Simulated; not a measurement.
A crystal relaxed with r2SCAN in a plane-wave code has space group R-3m:H (No. 166) and a = 4.141 Å, c = 23.792 Å.

```csv
atom,site,x,y,z
Rb,3a,0.0000,0.0000,0.0000
Xx,3b,0.6667,0.3333,0.8333
Se,6c,0.3333,0.6667,0.8976
```

The r2SCAN gap is indirect, 2.36 eV (Γ to F), below the direct gap of 3.17 eV at Γ. PBE gives an indirect gap of 1.95 eV, from Γ to F; the least direct gap is 2.60 eV at Γ. With LDA the valence top lies at Γ and the conduction bottom at F, 1.78 eV higher; the smallest vertical gap, at Γ, is 2.27 eV. Meshes: r2SCAN 8×8×8, PBE 8×8×8, LDA 8×8×8.

Task: Which element is Xx?
A. La
B. Lu
C. Sc
D. Y

Result: B. Xx is Lu: RbLuSe2 (from a published structure). Rb is surrounded by 6 Se at 3.41 Å; Lu is surrounded by 6 Se at 2.84 Å; Se is surrounded by 3 Lu at 2.84 Å and 3 Rb at 3.41 Å.

Computed at 0 K without zero-point motion; spin polarisation is off.

Spin-orbit coupling is left out.

Time and hardware: 5 timed runs behind this (inputs of 4 atoms) needed 9.8 to 32 s of wall time each (median 16 s), on 2 threads of Intel Xeon Platinum 8488C (Sapphire Rapids). The hosts were shared, and the program was a development build.
